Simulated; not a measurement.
# CoPd3 (Pm-3m): equation of state

Aim: energy against volume of CoPd3 in PBE, for its equilibrium volume and stiffness.

All numbers are computed with an electronic-structure code; they aren't measurements. Logs are shortened: lines on timing, memory, paths and dates and some standing lists are left out, and cuts for length are marked.

## 1. Starting point

The structure is cubic, space group Pm-3m (No. 221). The conventional cell has a = 3.850 Å, b = 3.850 Å, c = 3.850 Å, α = 90.00°, β = 90.00°, γ = 90.00°. Pd (site symmetry 4/mmm) has 8 Pd at 2.72 Å and 4 Co at 2.72 Å as nearest neighbours. Co (site symmetry m-3m) has 12 Pd at 2.72 Å as nearest neighbours.

The cell comes from a database or a generator and needn't be the stable form of this composition.

## 2. Single point, PBE, collinear spin, ferromagnetic start, 13.41 Å³/atom (volume scaled by 0.94)

input.yaml

```yaml
crystal:
  lattice:
    - [3.7717737164, 0.0, 0.0]
    - [0.0, 3.7717737164, 0.0]
    - [0.0, 0.0, 3.7717737164]
  atoms:
    - { symbol: Pd, position: [0.5, 0.5, 0.0] }
    - { symbol: Pd, position: [0.5, 0.0, 0.5] }
    - { symbol: Pd, position: [0.0, 0.5, 0.5] }
    - { symbol: Co, position: [0.0, 0.0, 0.0], spin: 2.0 }
hamiltonian:
  xc: pbe
  pseudopotentials: { kind: paw }
magnetization:
  spin_polarized: true
kpoints:
  mp_grid: { grid: [7, 7, 7] }
scf:
  occupations: { method: fermi_dirac, width: 0.05 }
output:
  forces: true
  stress: true
  eigenvalues: true
```

Potentials or basis: built-in PAW.

Run with:

```bash
dft run input.yaml --threads 2 --pin off --max-ram 5120MiB --backend cpu --events-out ev --progress --plain --runs-dir out
```

Log:

```text
Warning: RAYON_NUM_THREADS=2 ignored (pool sized by the plan → 2); use --threads N
Engine: dft, x86_64-unknown-linux-gnu
Pseudopotentials: kind: paw
Pseudopotential: Pd, paw, valence charge 18, recommended cutoff 420 eV (normal), Pd.paw
Pseudopotential: Co, paw, valence charge 17, recommended cutoff 420 eV (normal), Co.paw
Functional definition: PBE
  parameter kappa = 0.804
  parameter beta = 0.06672455060314922
  exchange = pbe_x(kappa = kappa, mu = beta*pi^2/3)
  correlation = pbe_c(beta = beta)
Crystal: 4 atoms, lattice volume = 53.658 Å³
Basis set: ecut = 420 eV, 1021 PW (Γ), exchange–correlation on 54×54×54 points (8 copies of the dense FFT grid, shifted against one another)
Bands: 44, of which v1, the nominal top of the filled ones, is band 36 counted from 1 (35 counted from 0)
Symmetry: 48 space group operations
Space group: Pm-3m (ITA 221), of the structure as read, at distance tolerance 3.8e-5 Å
Magnetic group: BNS 221.92 (UNI 1594), of the structure as read, at distance tolerance 3.8e-5 Å
k-points: 20 of 343
Non-local potential: Pd, projectors of the file, l = 0: 2, l = 1: 2, l = 2: 2, l = 3: 1
Non-local potential: Co, projectors of the file, l = 0: 3, l = 1: 2, l = 2: 3, l = 3: 1
PAW form: soft (Blöchl's): semilocal exchange-correlation on the pseudo side does not see the compensation charge
PAW one-centre angular grid: Pd, 590 points (default); XC on 64 Gauss nodes
PAW one-centre angular grid: Co, 590 points (default); XC on 64 Gauss nodes
Initial density: superposition of atomic densities (chi_scale 0.1, normalization cell)
Starting moments: Σ|m| = 2 μB on 1 of 4 sites
Initial wavefunctions: pseudopotential atomic-orbital guess
Functional: x = pbe(κ = 0.804, μ = 0.2195149727645171), c = pbe(β = 0.06672455060314922)
SCF iter   1: F=—  HF=-26046.993396 eV  |F-HF|=—  |Δ(HF+E_count)|=         —  Δρ=1.49e-1 (↑9.12e-2 ↓1.49e-1)  dr2=3.75e1  dr2_m=8.89e-1  M=1.648 μB ∫|m|=1.710 μB  β_m=0.30  ethr=3.10e-3  ⟨swp⟩=6.2  Hψ=6242  notcnv=0
Mixer restart at iter 1: flushing history
[... 14 lines left out ...]
SCF iter  13: F=—  HF=-26044.362522 eV  |F-HF|=—  |Δ(HF+E_count)|=   1.03e-7  Δρ=6.80e-6 (↑2.75e-6 ↓6.80e-6)  dr2=8.05e-9  dr2_m=5.49e-9  M=2.974 μB ∫|m|=3.219 μB  β_m=0.99  ethr=2.90e-10  ⟨swp⟩=2.0  Hψ=3073  notcnv=0  defer=69
SCF iter  14: F=—  HF=-26044.362522 eV  |F-HF|=—  |Δ(HF+E_count)|=   2.59e-8  Δρ=5.04e-6 (↑1.29e-6 ↓5.04e-6)  dr2=1.70e-8  dr2_m=1.97e-9  M=2.974 μB ∫|m|=3.219 μB  β_m=1.00  ethr=1.13e-11  ⟨swp⟩=2.0  Hψ=3194  notcnv=0  defer=69
SCF iter  15: F=-26044.362522 eV  HF=-26044.362522 eV  |F-HF|=4.58e-8  |Δ(HF+E_count)|=   2.79e-9  Δρ=8.91e-6 (↑1.12e-6 ↓8.91e-6)  dr2=5.16e-8  dr2_m=7.91e-9  M=2.974 μB ∫|m|=3.219 μB  ethr=1.13e-11  ⟨swp⟩=6.9  Hψ=6429  notcnv=0
SCF 1 converged in 15 iterations: F = -26044.362522 eV  dr2 = 5.16e-8
SCF converged after 15 iterations
Magnetization: 2.9744 μB (36.9872 up, 34.0128 down)
Absolute magnetization: 3.2190 μB (∫|ρ↑−ρ↓|, with the PAW one-centre terms)
Spin contamination: 0.0679 ħ² per cell (⟨S²⟩ above its minimum at these occupations)
Per-site moments (μB) at R_I (Å): [(0.3559751597933404, 1.1001567934366459), (0.355975159793341, 1.1001567934366459), (0.35597515979334055, 1.1001567934366459), (2.0151024230210193, 1.1001567934366459)]
Free energy (F): -26044.362522 eV
Harris-Foulkes:  -26044.362522 eV  (|F-HF|=4.58e-8)
Internal energy: -26044.318414 eV  (E = F + TS)
E sigma→0 (E₀):  -26044.340468 eV
Entropy (-TS):   -0.044108 eV (-11.027 meV/atom)
Fermi energy:    20.617851 eV
--- Per-component energies (eV) ---
  E_band       = -604.868511
  E_kinetic    = 1996.255863
  E_local      = -7976.180964  (includes V_loc(G=0)·N_el)
  E_nonlocal   = 1108.151966
  E_hartree    = 3293.984146
  E_xc         = -666.615529
  E_vxc        = -842.276524  (∫ρ·V_xc dr)
  E_paw        = -12767.101906  (= ΣΔE_a)
  E_vpaw       = -1478.794464  (= ΣTr[D̂ρ^β])
  E_aug_tail   = 0.000655  (compensation charges beyond the density's cutoff)
  E_ewald      = -11032.812645
  E_smearing   = -0.044108  (= −TS)
  E_closure    = -0.000000  (closes the sum)
  Σ components = -26044.362522   (vs F -26044.362522, Δ=0.00e0)
--- Forces (eV/Å), atoms counted from 1 ---
  atom   1  Pd     0.00000000     0.00000000     0.00000000
  atom   2  Pd     0.00000000    -0.00000000     0.00000000
  atom   3  Pd     0.00000000    -0.00000000    -0.00000000
  atom   4  Co    -0.00000000     0.00000000    -0.00000000
  max |Σ_I F_I| component: 1.31e-28 eV/Å
--- Stress (GPa, compression-positive) ---
       14.973851      -0.000000      -0.000000
       -0.000000      14.973851       0.000000
        0.000000       0.000000      14.973851
  P = ⅓ Tr σ = 14.9739 GPa (149.739 kbar)
--- Band table (eV; the first three rows and the last of 40) ---
  k-point 0 ↑: bands = ["-75.6744", "-64.1072", "-64.0244", "-64.0244", "-38.9407", "-38.9407", "-38.9407", "-29.9942", "-29.9942", "-29.9942", "-29.7598", "-29.7598", "-29.7598", "-29.6110", "-29.6110", "-29.6110", "12.5393", "14.1574", "14.8924", "14.8924", "14.9300", "14.9300", "14.9300", "17.3292", "17.3292", "17.3292", "18.8616", "18.8616", "19.8721", "19.8721", "19.8721", "19.8934", "19.8934", "20.3247", "20.6955", "20.6955", "20.6955", "23.4248", "23.4248", "23.4248", "30.8932", "31.1317", "31.1317", "33.1373"]
  k-point 1 ↑: bands = ["-75.6744", "-64.1036", "-64.0280", "-64.0244", "-38.9407", "-38.9406", "-38.9406", "-29.9837", "-29.9837", "-29.9767", "-29.7630", "-29.7630", "-29.7608", "-29.6312", "-29.6189", "-29.6189", "12.7974", "14.3214", "14.9817", "15.0217", "15.0701", "15.0732", "15.0732", "17.2022", "17.4284", "17.4284", "18.7420", "18.9059", "19.4171", "19.4171", "19.6961", "19.8184", "19.8682", "20.1576", "20.2003", "20.2003", "20.6960", "22.3440", "24.3398", "24.3398", "30.7995", "31.1294", "32.2943", "33.0385"]
  k-point 2 ↑: bands = ["-75.6744", "-64.0938", "-64.0378", "-64.0243", "-38.9407", "-38.9405", "-38.9405", "-29.9566", "-29.9566", "-29.9270", "-29.7731", "-29.7731", "-29.7628", "-29.6870", "-29.6369", "-29.6369", "13.5221", "14.7478", "15.1820", "15.2775", "15.4958", "15.4958", "15.5383", "16.8675", "17.7144", "17.7144", "18.3352", "18.3352", "18.4340", "19.0228", "19.2067", "19.4928", "19.5240", "19.5240", "19.8459", "19.8605", "20.3549", "20.6970", "26.0965", "26.0965", "30.3963", "31.1491", "31.8989", "31.8989"]
  k-point 19 ↓: bands = ["-73.3239", "-63.7450", "-63.7409", "-63.7409", "-36.6445", "-36.6445", "-36.6443", "-29.7965", "-29.6340", "-29.6320", "-29.6320", "-29.3289", "-29.3289", "-29.3166", "-29.3118", "-29.3118", "14.5411", "15.1288", "15.2756", "15.2756", "17.2311", "17.2311", "17.4084", "17.7426", "18.0294", "18.0294", "18.4449", "18.4449", "19.6576", "19.6576", "20.2383", "20.2669", "20.6486", "20.8618", "20.8618", "21.1466", "21.1466", "22.0359", "22.0359", "22.3031", "27.7786", "28.1969", "28.1969", "29.0100"]
```

Run time: 6.1 s. Hardware: 2 threads of Intel Xeon Platinum 8375C at 2.90GHz (Ice Lake), shared host; peak memory 0.46 GiB.

Results:

* Free energy: -26044.3625 eV
* Pressure: 15.0 GPa
* Band gap on the k mesh: none (metal or under the smearing width)
* Net moment: 2.97 μB per cell
* Absolute moment: 3.22 μB per cell
* Site moments: Pd +0.36; Co +2.02 μB

## 3. Single point, PBE, collinear spin, ferromagnetic start, 13.70 Å³/atom (volume scaled by 0.96)

input.yaml: that of step 2 with these lines changed.

```diff
@@ -2,5 +2,5 @@
   lattice:
-    - [3.7717737164, 0.0, 0.0]
-    - [0.0, 3.7717737164, 0.0]
-    - [0.0, 0.0, 3.7717737164]
+    - [3.7983363783, 0.0, 0.0]
+    - [0.0, 3.7983363783, 0.0]
+    - [0.0, 0.0, 3.7983363783]
   atoms:
```

Potentials or basis: built-in PAW.

Run with:

```bash
dft run input.yaml --threads 2 --pin off --max-ram 5120MiB --backend cpu --events-out ev --progress --plain --runs-dir out
```

It took 6.1 s on 2 threads of Intel Xeon Platinum 8375C at 2.90GHz (Ice Lake), shared host; peak memory 0.45 GiB.

Results (log left out):

```
Free energy            : -26044.4512 eV
Pressure               : 10.0 GPa
Band gap on the k mesh : none (metal or under the smearing width)
Net moment             : 2.99 μB per cell
Absolute moment        : 3.24 μB per cell
Site moments           : Pd +0.35; Co +2.04 μB
```

## 4. Single point, PBE, collinear spin, ferromagnetic start, 13.99 Å³/atom (volume scaled by 0.98)

input.yaml: that of step 3 with these lines changed.

```diff
@@ -2,5 +2,5 @@
   lattice:
-    - [3.7983363783, 0.0, 0.0]
-    - [0.0, 3.7983363783, 0.0]
-    - [0.0, 0.0, 3.7983363783]
+    - [3.8245326294, 0.0, 0.0]
+    - [0.0, 3.8245326294, 0.0]
+    - [0.0, 0.0, 3.8245326294]
   atoms:
@@ -23 +23,5 @@
   eigenvalues: true
+  write_density: true
+  write_potential: true
+  elf: true
+  volumetric_format: npy
```

Run with:

```bash
dft run input.yaml --threads 2 --pin off --max-ram 5120MiB --backend cpu --events-out ev --progress --plain --runs-dir out
```

Run time: 8.6 s. Hardware: 2 threads of Intel Xeon Platinum 8375C at 2.90GHz (Ice Lake), shared host; peak memory 0.46 GiB.

It converged, with:

```yaml
Free_energy: -26044.5066 eV
Pressure: 5.6 GPa
Band_gap_on_the_k_mesh: none (metal or under the smearing width)
Net_moment: 3.01 μB per cell
Absolute_moment: 3.26 μB per cell
Site_moments: Pd +0.35; Co +2.06 μB
```

## 5. Single point, PBE, collinear spin, ferromagnetic start, 14.27 Å³/atom

input.yaml: that of step 4 with these lines changed.

```diff
@@ -2,5 +2,5 @@
   lattice:
-    - [3.8245326294, 0.0, 0.0]
-    - [0.0, 3.8245326294, 0.0]
-    - [0.0, 0.0, 3.8245326294]
+    - [3.85037485, 0.0, 0.0]
+    - [0.0, 3.85037485, 0.0]
+    - [0.0, 0.0, 3.85037485]
   atoms:
@@ -23,5 +23 @@
   eigenvalues: true
-  write_density: true
-  write_potential: true
-  elf: true
-  volumetric_format: npy
```

Run with:

```bash
dft run input.yaml --threads 2 --pin off --max-ram 5120MiB --backend cpu --events-out ev --progress --plain --runs-dir out
```

Wall time 13 s (2 threads of Intel Xeon Platinum 8375C at 2.90GHz (Ice Lake), shared host); peak memory 0.47 GiB.

It converged, with:

| Quantity | Value |
| --- | --- |
| Free energy | -26044.5327 eV |
| Pressure | 1.8 GPa |
| Band gap on the k mesh | none (metal or under the smearing width) |
| Net moment | 3.02 μB per cell |
| Absolute moment | 3.28 μB per cell |
| Site moments | Pd +0.35; Co +2.08 μB |

## 6. Single point, PBE, collinear spin, ferromagnetic start, 14.56 Å³/atom (volume scaled by 1.02)

input.yaml: that of step 5 with these lines changed.

```diff
@@ -2,5 +2,5 @@
   lattice:
-    - [3.85037485, 0.0, 0.0]
-    - [0.0, 3.85037485, 0.0]
-    - [0.0, 0.0, 3.85037485]
+    - [3.8758747643, 0.0, 0.0]
+    - [0.0, 3.8758747643, 0.0]
+    - [0.0, 0.0, 3.8758747643]
   atoms:
```

Potentials or basis: built-in PAW.

Run with:

```bash
dft run input.yaml --threads 2 --pin off --max-ram 5120MiB --backend cpu --events-out ev --progress --plain --runs-dir out
```

Run time: 9.5 s. Hardware: 2 threads of Intel Xeon Platinum 8375C at 2.90GHz (Ice Lake), shared host; peak memory 0.47 GiB.

It converged, with:

- Free energy: -26044.5330 eV
- Pressure: -1.6 GPa
- Band gap on the k mesh: none (metal or under the smearing width)
- Net moment: 3.03 μB per cell
- Absolute moment: 3.30 μB per cell
- Site moments: Pd +0.35; Co +2.10 μB

## 7. Single point, PBE, collinear spin, ferromagnetic start, 14.84 Å³/atom (volume scaled by 1.04)

input.yaml: that of step 6 with these lines changed.

```diff
@@ -2,5 +2,5 @@
   lattice:
-    - [3.8758747643, 0.0, 0.0]
-    - [0.0, 3.8758747643, 0.0]
-    - [0.0, 0.0, 3.8758747643]
+    - [3.9010434875, 0.0, 0.0]
+    - [0.0, 3.9010434875, 0.0]
+    - [0.0, 0.0, 3.9010434875]
   atoms:
```

Run with:

```bash
dft run input.yaml --threads 2 --pin off --max-ram 5120MiB --backend cpu --events-out ev --progress --plain --runs-dir out
```

Wall time 10 s (2 threads of Intel Xeon Platinum 8375C at 2.90GHz (Ice Lake), shared host); peak memory 0.47 GiB.

It converged, with:

| Quantity | Value |
| --- | --- |
| Free energy | -26044.5106 eV |
| Pressure | -4.6 GPa |
| Band gap on the k mesh | none (metal or under the smearing width) |
| Net moment | 3.04 μB per cell |
| Absolute moment | 3.32 μB per cell |
| Site moments | Pd +0.35; Co +2.12 μB |

## 8. Single point, PBE, collinear spin, ferromagnetic start, 15.13 Å³/atom (volume scaled by 1.06)

input.yaml: that of step 7 with these lines changed.

```diff
@@ -2,5 +2,5 @@
   lattice:
-    - [3.9010434875, 0.0, 0.0]
-    - [0.0, 3.9010434875, 0.0]
-    - [0.0, 0.0, 3.9010434875]
+    - [3.9258915682, 0.0, 0.0]
+    - [0.0, 3.9258915682, 0.0]
+    - [0.0, 0.0, 3.9258915682]
   atoms:
```

Run with:

```bash
dft run input.yaml --threads 2 --pin off --max-ram 5120MiB --backend cpu --events-out ev --progress --plain --runs-dir out
```

It took 8.7 s on 2 threads of Intel Xeon Platinum 8375C at 2.90GHz (Ice Lake), shared host; peak memory 0.47 GiB.

Results (log left out):

```
Free energy            : -26044.4682 eV
Pressure               : -7.2 GPa
Band gap on the k mesh : none (metal or under the smearing width)
Net moment             : 3.05 μB per cell
Absolute moment        : 3.33 μB per cell
Site moments           : Pd +0.35; Co +2.14 μB
```

## 9. Equation of state, PBE, collinear spin, ferromagnetic start

Potentials or basis: built-in PAW.

No new run: the results of the series are fitted here.

Results:

```yaml
Equilibrium_volume: 14.42 Å³/atom
Bulk_modulus: 171 GPa
Pressure_derivative_of_the_bulk_modulus: 5.4
```

Energy against volume, from the lowest point:
```
volume (Å³/atom)  energy (meV/atom)
          13.415              42.63
          13.700              20.46
          13.985               6.60
          14.271               0.07
          14.556               0.00
          14.842               5.61
          15.127              16.22
```
